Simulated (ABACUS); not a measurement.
# NbRu (P4/mmm) in ABACUS: notebook

Runs on NbRu. Level: PBE. Tasks: equation of state.

Program: ABACUS 3.10.1. These are calculated values, not measurements. Logs are shortened: lines on timing, memory, paths and dates and some standing lists are left out, and cuts for length are marked.

**1. Starting point**

It takes space group P4/mmm (No. 123, tetragonal). Conventional cell: a = 3.000 Å, b = 3.000 Å, c = 3.380 Å, α = 90.00°, β = 90.00°, γ = 90.00°. Ru (site symmetry 4/mmm) is surrounded by 8 Nb at 2.71 Å and 4 Ru at 3.00 Å. Nb (site symmetry 4/mmm) is surrounded by 8 Ru at 2.71 Å and 4 Nb at 3.00 Å.

**2. Equation of state, PBE, 14.30 Å³/atom (volume scaled by 0.94)**

File INPUT:

```
INPUT_PARAMETERS
suffix              NbRu
calculation         scf
basis_type          lcao
pseudo_dir          ./
orbital_dir         ./
symmetry            1
dft_functional      pbe
ecutwfc             100
pseudo_rcut         10
nspin               1
nbands              19
ks_solver           genelpa
smearing_method     fd
smearing_sigma      0.00367493
scf_thr             1e-07
scf_nmax            100
mixing_type         broyden
mixing_beta         0.7
cal_force           1
cal_stress          1
out_mul             1
```

File STRU:

```
ATOMIC_SPECIES
Ru 101.0700 Ru.upf
Nb 92.9064 Nb.upf

NUMERICAL_ORBITAL
Ru_confined-atom_7au_2s1p1d.orb
Nb_confined-atom_7au_2s1p1d.orb

LATTICE_CONSTANT
1.8897261246

LATTICE_VECTORS
2.9387583261 0.0000000000 0.0000000000
0.0000000000 2.9387583261 0.0000000000
0.0000000000 0.0000000000 3.3110010475

ATOMIC_POSITIONS
Direct

Ru
0.0
1
0.5000000000 0.5000000000 0.5000000000 1 1 1

Nb
0.0
1
0.0000000000 0.0000000000 0.0000000000 1 1 1
```

File KPT:

```
K_POINTS
0
Gamma
9 9 8 0 0 0
```

Potentials or basis: PseudoDojo NC SR 0.4.1 PBE standard, SZ LCAO (the cutoffs set its grid).

Launch:

```sh
$ OMP_NUM_THREADS=1 mpirun -np 4 abacus > log
```

running log:

```text
ABACUS v3.10.1

               Atomic-orbital Based Ab-initio Computation at UStc

 ------------------------------------------------------------------------------------

 READING GENERAL INFORMATION
                           global_out_dir = OUT.NbRu/
                           global_in_card = INPUT
                               pseudo_dir = ./
[... 8 lines left out ...]

 READING ATOM TYPE 1
                               atom label = Ru
                      L=0, number of zeta = 2
                      L=1, number of zeta = 1
                      L=2, number of zeta = 1
             number of atom for this type = 1

 READING ATOM TYPE 2
                               atom label = Nb
                      L=0, number of zeta = 2
                      L=1, number of zeta = 1
                      L=2, number of zeta = 1
             number of atom for this type = 1

                        TOTAL ATOM NUMBER = 2
DIRECT COORDINATES
    atom                   x                   y                   z     mag                  vx                  vy                  vz
taud_Ru1            0.5000000000        0.5000000000        0.5000000000  0.0000        0.0000000000        0.0000000000        0.0000000000
taud_Nb1            0.0000000000        0.0000000000        0.0000000000  0.0000        0.0000000000        0.0000000000        0.0000000000

                          Volume (Bohr^3) = 192.967
                             Volume (A^3) = 28.5948

 Lattice vectors: (Cartesian coordinate: in unit of a_0)
             +2.93876                  +0                  +0
                   +0            +2.93876                  +0
                   +0                  +0              +3.311
 Reciprocal vectors: (Cartesian coordinate: in unit of 2 pi/a_0)
             +0.34028                  -0                  +0
                   -0            +0.34028                  -0
                   +0                  -0           +0.302023
 The esolver type has been set to : ksdft_lcao

                PAO radial cut off (Bohr) = 10

 Read in pseudopotential file is Ru.upf
                     pseudopotential type = NC
          exchange-correlation functional = PBE
                 nonlocal core correction = 1
                        valence electrons = 16
                                     lmax = 2
                           number of zeta = 4
                     number of projectors = 6
                           L of projector = 0
[... 5 lines left out ...]
                PAO radial cut off (Bohr) = 10

 Read in pseudopotential file is Nb.upf
                     pseudopotential type = NC
          exchange-correlation functional = PBE
                 nonlocal core correction = 1
                        valence electrons = 13
                                     lmax = 2
                           number of zeta = 4
                     number of projectors = 6
                           L of projector = 0
                           L of projector = 0
                           L of projector = 1
                           L of projector = 1
                           L of projector = 2
                           L of projector = 2
     initial pseudo atomic orbital number = 20

 SETUP THE ELECTRONS NUMBER
            electron number of element Ru = 16
      total electron number of element Ru = 16
            electron number of element Nb = 13
      total electron number of element Nb = 13
            AUTOSET number of electrons:  = 29
                           occupied bands = 15
                                   NLOCAL = 20
                                   NBANDS = 19
                                   NBANDS = 19
                                   NLOCAL = 20

%%%%%%%%%%%%%%%%%%%%%%%%%%%%%%%%%%%%%%%%%%%%%%%%%%%%%%%%%%%%%%%%%%%%%%%%%%%%%%%%%%%%%%%%%%%%%%%%%%%%%%%%%%
 Warning: the number of valence electrons in pseudopotential > 8 for Ru: [Kr] 4d7 5s1
 Warning: the number of valence electrons in pseudopotential > 5 for Nb: [Kr] 4d4 5s1
 Pseudopotentials with additional electrons can yield (more) accurate outcomes, but may be less efficient.
 If you're confident that your chosen pseudopotential is appropriate, you can safely ignore this warning.
%%%%%%%%%%%%%%%%%%%%%%%%%%%%%%%%%%%%%%%%%%%%%%%%%%%%%%%%%%%%%%%%%%%%%%%%%%%%%%%%%%%%%%%%%%%%%%%%%%%%%%%%%%

 SETUP THE PLANE WAVE BASIS
 energy cutoff for charge/potential (unit:Ry) = 400
            fft grid for charge/potential = [ 36, 36, 40 ]
                        fft grid division = [ 4, 4, 5 ]
        big fft grid for charge/potential = [ 9, 9, 8 ]
                                     nbxx = 162
                                     nrxx = 12960

 SETUP PLANE WAVES FOR CHARGE/POTENTIAL
[... 49 lines left out ...]
                              POINT GROUP = D_4h
               POINT GROUP IN SPACE GROUP = D_4h

 SETUP K-POINTS
                                    nspin = 1
                   Input type of k points = Monkhorst-Pack(Gamma)
                                   nkstot = 648
                       right hand lattice = 1
(for reciprocal lattice: )
                             BRAVAIS TYPE = 5
                     BRAVAIS LATTICE NAME = 05. Tetrogonal P (simple)
                                    ibrav = 5
                       right hand lattice = 1
(for k-lattice: )
                             BRAVAIS TYPE = 5
                     BRAVAIS LATTICE NAME = 05. Tetrogonal P (simple)
                                    ibrav = 5
                       right hand lattice = 1
                        ROTATION MATRICES = 16
                               nkstot_ibz = 75
K-POINTS REDUCTION ACCORDING TO SYMMETRY
     IBZ    DIRECT_X    DIRECT_Y    DIRECT_Z  WEIGHT  ibz2bz
       1  0.00000000  0.00000000  0.00000000  0.0015       0
       2  0.11111111  0.00000000  0.00000000  0.0062       1
       3  0.22222222  0.00000000  0.00000000  0.0062       2
       4  0.33333333  0.00000000  0.00000000  0.0062       3
       5  0.44444444  0.00000000  0.00000000  0.0062       4
       6  0.11111111  0.11111111  0.00000000  0.0062      10
[... 22 lines left out ...]
      29  0.44444444  0.33333333  0.12500000  0.0247     112
      30  0.44444444  0.44444444  0.12500000  0.0123     121
[... 45 further k points ...]

                               nkstot now = 75
[... K-POINTS DIRECT COORDINATES: 75 rows ...]

           k-point number in this process = 75
       minimum distributed K point number = 75
[... stars of the k points ...]

[... K-POINTS CARTESIAN COORDINATES: 75 rows ...]

[... K-POINTS DIRECT COORDINATES: 75 rows ...]

 SETUP PLANE WAVES FOR WAVE FUNCTIONS
     energy cutoff for wavefunc (unit:Ry) = 100
              fft grid for wave functions = [ 36, 36, 40 ]
                    number of plane waves = 4217
                         number of sticks = 293

 PARALLEL PW FOR WAVE FUNCTIONS
     PROC   COLUMNS(POT)             PW
        1             74           1056
        2             73           1053
        3             73           1053
        4             73           1055
 --------------- sum -------------------
        4            293           4217

 SET NONLOCAL PSEUDOPOTENTIAL PROJECTORS
[... 6 lines left out ...]

 SETUP SEARCHING RADIUS FOR PROGRAM TO SEARCH ADJACENT ATOMS
                  longest orb rcut (Bohr) = 7
   longest nonlocal projector rcut (Bohr) = 1.54
                     search radius (Bohr) = 17.1
              searching radius is (Bohr)) = 17.1
         searching radius unit is (Bohr)) = 1.89
                         PeriodicBoundary = 1
                        Radius(unit:lat0) = 9.04
                                   glayer = [ 5, 5, 4 ]
                             glayer_minus = [ 4, 4, 3 ]

Find the coordinate range of the input atom(unit:lat0).
                                  min_tau = [ -11.8, -11.8, -9.93 ]
                                  max_tau = [ 13.2, 13.2, 11.6 ]
                                BoxNumber = [ 9, 9, 7 ]

 SETUP EXTENDED REAL SPACE GRID FOR GRID INTEGRATION
                          real space grid = [ 36, 36, 40 ]
                 big cell numbers in grid = [ 9, 9, 8 ]
             meshcell numbers in big cell = [ 4, 4, 5 ]
                        extended fft grid = [ 12, 12, 9 ]
                dimension of extened grid = [ 34, 34, 27 ]
                            UnitCellTotal = 125
              Atom number in sub-FFT-grid = 2
    Local orbitals number in sub-FFT-grid = 20
                                ParaV.nnr = 7450
                                 init_chg = atomic

 LCAO ALGORITHM --------------- ION=   1  ELEC=   1--------------------------------

 Density error is 0.0368824435824
----------------------------------------------------------
     Energy           Rydberg                 eV
----------------------------------------------------------
 E_KohnSham     -326.5395288700      -4442.7982148682
 E_Harris       -326.3622477231      -4440.3861811221
 E_Fermi        1.8181748904         24.7375384702
----------------------------------------------------------
[... 80 lines left out ...]
 Density error is 4.09358663179e-08
----------------------------------------------------------
     Energy           Rydberg                 eV
----------------------------------------------------------
 E_KohnSham     -326.5717999850      -4443.2372859117
 E_KS(sigma->0) -326.5708484510      -4443.2243396287
 E_Harris       -326.5718011908      -4443.2373023176
 E_band         -2.8926545574        -39.3565843268
 E_one_elec     -44.4071029048       -604.1896311779
 E_Hartree      45.0389732921        612.7866688425
 E_xc           -60.8516041714       -827.9285491710
 E_Ewald        -266.3501631331      -3623.8798818392
 E_entropy(-TS) -0.0019030678        -0.0258925661
 E_descf        0.0000000000         0.0000000000
 E_exx          0.0000000000         0.0000000000
 E_Fermi        1.7945895397         24.4166433108
----------------------------------------------------------

 charge density convergence is achieved
 final etot is -4443.2372859 eV
 EFERMI = 24.416643311 eV

 STATE ENERGY(eV) AND OCCUPATIONS    NSPIN == 1
 1/75 kpoint (Cartesian) = 0.0000 0.0000 0.0000 (820 pws)
       1       -48.1873     0.00308642
       2       -30.6842     0.00308642
       3       -18.3682     0.00308642
       4       -18.2688     0.00308642
       5       -18.2688     0.00308642
       6       -6.79859     0.00308642
[... 104 lines left out ...]
       6       -6.79935      0.0123457
[... 11 lines left out ...]
      18        27.2748    1.84265e-27
      19        28.6843    1.05394e-39

[... levels at 69 further k points ...]

 correction force for each atom along direction 1 is 5.94074e-15
 correction force for each atom along direction 2 is 1.64431e-14
 correction force for each atom along direction 3 is 1.47839e-14
------------------------------------------------------------------------------------------
 TOTAL-FORCE (eV/Angstrom)
------------------------------------------------------------------------------------------
                       Ru1         0.0000000000         0.0000000000         0.0000000000
                       Nb1         0.0000000000         0.0000000000         0.0000000000
------------------------------------------------------------------------------------------

----------------------------------------------------------------
 TOTAL-STRESS (KBAR)
----------------------------------------------------------------
       369.0010476543         0.0000000000        -0.0000000000
         0.0000000000       369.0010476543        -0.0000000000
        -0.0000000000        -0.0000000000       454.4542561698
----------------------------------------------------------------
 TOTAL-PRESSURE: 397.485450 KBAR

 --------------------------------------------
 !FINAL_ETOT_IS -4443.2372859117376720 eV
 --------------------------------------------
```

It took 1.6 s on 4 MPI ranks of INTEL XEON PLATINUM 8581C at 2.30GHz (Emerald Rapids), shared host; peak memory 0.4 GiB.

The run converged, but some of its settings lie outside the range that counts as converged, so its numbers aren't taken as properties of the crystal.

What came out:

| Item | Value |
| --- | --- |
| Free energy | -4443.2373 eV |
| Pressure | 39.7 GPa |
| Band gap on the k mesh | none (metal or under the smearing width) |
| Mulliken charges | Ru -0.07; Nb +0.07 e |

Caveat: the atomic orbitals were generated for these runs and aren't a published set; Mulliken charges move with the basis; the basis of atomic orbitals isn't converged, which shifts pressures, moduli and gaps.

**3. Equation of state, PBE, 14.60 Å³/atom (volume scaled by 0.96)**

INPUT is that of step 2.

STRU, as its differences from that of step 2:

```diff
@@ -12,5 +12,5 @@
 LATTICE_VECTORS
-2.9387583261 0.0000000000 0.0000000000
-0.0000000000 2.9387583261 0.0000000000
-0.0000000000 0.0000000000 3.3110010475
+2.9594544892 0.0000000000 0.0000000000
+0.0000000000 2.9594544892 0.0000000000
+0.0000000000 0.0000000000 3.3343187245
```

KPT is that of step 2.

Potentials or basis: PseudoDojo NC SR 0.4.1 PBE standard, SZ LCAO (the cutoffs set its grid).

Launch:

```sh
$ OMP_NUM_THREADS=1 mpirun -np 4 abacus > log
```

It took 1.7 s on 4 MPI ranks of INTEL XEON PLATINUM 8581C at 2.30GHz (Emerald Rapids), shared host; peak memory 0.4 GiB.

These settings aren't checked as converged: the numbers below hold their error.

Results:

```
Free energy            : -4443.3714 eV
Pressure               : 31.0 GPa
Band gap on the k mesh : none (metal or under the smearing width)
Mulliken charges       : Ru -0.08; Nb +0.08 e
```

Caveat: the atomic orbitals were generated for these runs and aren't a published set; Mulliken charges move with the basis; the basis of atomic orbitals isn't converged, which shifts pressures, moduli and gaps.

**4. Equation of state, PBE, 14.91 Å³/atom (volume scaled by 0.98)**

INPUT is that of step 3.

STRU, as its differences from that of step 3:

```diff
@@ -12,5 +12,5 @@
 LATTICE_VECTORS
-2.9594544892 0.0000000000 0.0000000000
-0.0000000000 2.9594544892 0.0000000000
-0.0000000000 0.0000000000 3.3343187245
+2.9798651651 0.0000000000 0.0000000000
+0.0000000000 2.9798651651 0.0000000000
+0.0000000000 0.0000000000 3.3573147527
```

KPT is that of step 3.

Launch:

```sh
$ OMP_NUM_THREADS=1 mpirun -np 4 abacus > log
```

It took 1.7 s on 4 MPI ranks of INTEL XEON PLATINUM 8581C at 2.30GHz (Emerald Rapids), shared host; peak memory 0.4 GiB.

These settings aren't checked as converged: the numbers below hold their error.

Results:

- Free energy: -4443.4740 eV
- Pressure: 23.2 GPa
- Band gap on the k mesh: none (metal or under the smearing width)
- Mulliken charges: Ru -0.08; Nb +0.08 e

Caveat: the atomic orbitals were generated for these runs and aren't a published set; Mulliken charges move with the basis; the basis of atomic orbitals isn't converged, which shifts pressures, moduli and gaps.

**5. Equation of state, PBE, 15.21 Å³/atom**

INPUT is that of step 4.

STRU, as its differences from that of step 4:

```diff
@@ -12,5 +12,5 @@
 LATTICE_VECTORS
-2.9798651651 0.0000000000 0.0000000000
-0.0000000000 2.9798651651 0.0000000000
-0.0000000000 0.0000000000 3.3573147527
+3.0000000000 0.0000000000 0.0000000000
+0.0000000000 3.0000000000 0.0000000000
+0.0000000000 0.0000000000 3.3800000000
```

KPT is that of step 4.

Launch:

```sh
$ OMP_NUM_THREADS=1 mpirun -np 4 abacus > log
```

Run time: 1.8 s. Hardware: 4 MPI ranks of INTEL XEON PLATINUM 8581C at 2.30GHz (Emerald Rapids), shared host; peak memory 0.4 GiB.

These settings aren't checked as converged: the numbers below hold their error.

What came out:

* Free energy: -4443.5485 eV
* Pressure: 16.1 GPa
* Band gap on the k mesh: none (metal or under the smearing width)
* Mulliken charges: Ru -0.09; Nb +0.09 e

Caveat: the atomic orbitals were generated for these runs and aren't a published set; Mulliken charges move with the basis; the basis of atomic orbitals isn't converged, which shifts pressures, moduli and gaps.

**6. Equation of state, PBE, 15.51 Å³/atom (volume scaled by 1.02)**

INPUT is that of step 5.

STRU, as its differences from that of step 5:

```diff
@@ -12,5 +12,5 @@
 LATTICE_VECTORS
-3.0000000000 0.0000000000 0.0000000000
-0.0000000000 3.0000000000 0.0000000000
-0.0000000000 0.0000000000 3.3800000000
+3.0198681287 0.0000000000 0.0000000000
+0.0000000000 3.0198681287 0.0000000000
+0.0000000000 0.0000000000 3.4023847583
```

KPT is that of step 5.

Potentials or basis: PseudoDojo NC SR 0.4.1 PBE standard, SZ LCAO (the cutoffs set its grid).

Launch:

```sh
$ OMP_NUM_THREADS=1 mpirun -np 4 abacus > log
```

Run time: 1.7 s. Hardware: 4 MPI ranks of INTEL XEON PLATINUM 8581C at 2.30GHz (Emerald Rapids), shared host; peak memory 0.4 GiB.

The run converged, but some of its settings lie outside the range that counts as converged, so its numbers aren't taken as properties of the crystal.

Results:

* Free energy: -4443.5975 eV
* Pressure: 9.8 GPa
* Band gap on the k mesh: none (metal or under the smearing width)
* Mulliken charges: Ru -0.09; Nb +0.09 e

Caveat: the atomic orbitals were generated for these runs and aren't a published set; Mulliken charges move with the basis; the basis of atomic orbitals isn't converged, which shifts pressures, moduli and gaps.

**7. Equation of state, PBE, 15.82 Å³/atom (volume scaled by 1.04)**

INPUT is that of step 6.

STRU, as its differences from that of step 6:

```diff
@@ -12,5 +12,5 @@
 LATTICE_VECTORS
-3.0198681287 0.0000000000 0.0000000000
-0.0000000000 3.0198681287 0.0000000000
-0.0000000000 0.0000000000 3.4023847583
+3.0394782115 0.0000000000 0.0000000000
+0.0000000000 3.0394782115 0.0000000000
+0.0000000000 0.0000000000 3.4244787849
```

KPT is that of step 6.

Launch:

```sh
$ OMP_NUM_THREADS=1 mpirun -np 4 abacus > log
```

Run time: 1.7 s. Hardware: 4 MPI ranks of INTEL XEON PLATINUM 8581C at 2.30GHz (Emerald Rapids), shared host; peak memory 0.4 GiB.

These settings aren't checked as converged: the numbers below hold their error.

Results:

```
Free energy            : -4443.6235 eV
Pressure               : 4.1 GPa
Band gap on the k mesh : none (metal or under the smearing width)
Mulliken charges       : Ru -0.10; Nb +0.10 e
```

Caveat: the atomic orbitals were generated for these runs and aren't a published set; Mulliken charges move with the basis; the basis of atomic orbitals isn't converged, which shifts pressures, moduli and gaps.

**8. Equation of state, PBE, 16.12 Å³/atom (volume scaled by 1.06)**

INPUT is that of step 7.

STRU, as its differences from that of step 7:

```diff
@@ -12,5 +12,5 @@
 LATTICE_VECTORS
-3.0394782115 0.0000000000 0.0000000000
-0.0000000000 3.0394782115 0.0000000000
-0.0000000000 0.0000000000 3.4244787849
+3.0588384673 0.0000000000 0.0000000000
+0.0000000000 3.0588384673 0.0000000000
+0.0000000000 0.0000000000 3.4462913398
```

KPT is that of step 7.

Launch:

```sh
$ OMP_NUM_THREADS=1 mpirun -np 4 abacus > log
```

It took 1.9 s on 4 MPI ranks of INTEL XEON PLATINUM 8581C at 2.30GHz (Emerald Rapids), shared host; peak memory 0.4 GiB.

These settings aren't checked as converged: the numbers below hold their error.

What came out:

* Free energy: -4443.6292 eV
* Pressure: -1.0 GPa
* Band gap on the k mesh: none (metal or under the smearing width)
* Mulliken charges: Ru -0.10; Nb +0.10 e

Caveat: the atomic orbitals were generated for these runs and aren't a published set; Mulliken charges move with the basis; the basis of atomic orbitals isn't converged, which shifts pressures, moduli and gaps.

**9. Equation of state, PBE**

Potentials or basis: PseudoDojo NC SR 0.4.1 PBE standard, SZ LCAO (the cutoffs set its grid).

This step only gathers the single runs of the series.

These settings aren't checked as converged: the numbers below hold their error.

Results:

* Equilibrium volume: 16.06 Å³/atom
* Bulk modulus at fixed shape and positions: 263 GPa
* Pressure derivative of the bulk modulus: 4.5

Caveat: the atomic orbitals were generated for these runs and aren't a published set; the cell was scaled at fixed shape and fractional positions, which overstates the stiffness of a crystal with free parameters, most of all of layers and chains; the basis of atomic orbitals isn't converged, which shifts pressures, moduli and gaps.
